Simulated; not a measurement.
An input (plane waves, PAW) for SnPt₃ that has something wrong with it:

```yaml
crystal:
  lattice:
    - [4.059798232, 0.0, 0.0]
    - [0.0, 4.059798232, 0.0]
    - [0.0, 0.0, 4.059798232]
  atoms:
    - { symbol: Sn, position: [0.0, 0.0, 0.0] }
    - { symbol: Pt, position: [0.0, 0.5, 0.5] }
    - { symbol: Pt, position: [0.5, 0.0, 0.5] }
    - { symbol: Pt, position: [0.5, 0.5, 0.0] }
basis:
  ecutwfc: 420
  ecutrho_ratio: 4
kpoints:
  mp-grid: { grid: [8, 8, 8] }
hamiltonian:
  xc: pbe
scf:
  occupations: { method: gaussian, width: 0.05 }
  max_iter: 100
output:
  forces: true
  stress: true
magnetization:
  noncollinear: true
  spin_orbit: true
```

Launched as:
```sh
dft run input.yaml --threads 4 --pin off --max-ram 7168MiB --backend cpu --events-out ev --progress --plain --runs-dir out
```

Q: What is wrong with it?

A: A misspelt key. Against the sound input: kpoints.mp_grid: "mp_grid" → "mp-grid" (the cap on iterations is only a precaution).

What the program printed:

```
Error: YAML parse error: error: line 15 column 3: unknown field `mp-grid`, expected one of mp_grid, list, band_path, initial_grid, further_shifts
  --> <input>:15:3
   |
```

The input was refused before any iteration. Run time: 0.03 s on 4 threads of Arm Neoverse N1, on a shared host, peak memory 0.021 GiB. The run before the change (PBE with spin–orbit coupling, 420 eV, 8×8×8 mesh) gave:

```tsv
run	P (GPa)	gap on the mesh (eV)	cell moment (μB)	largest force component (eV/Å)
sound	0.0	metal	0.00 (no moment typed)	0.000
```

The chain of runs began from a cell as deposited in COD, expanded in volume.
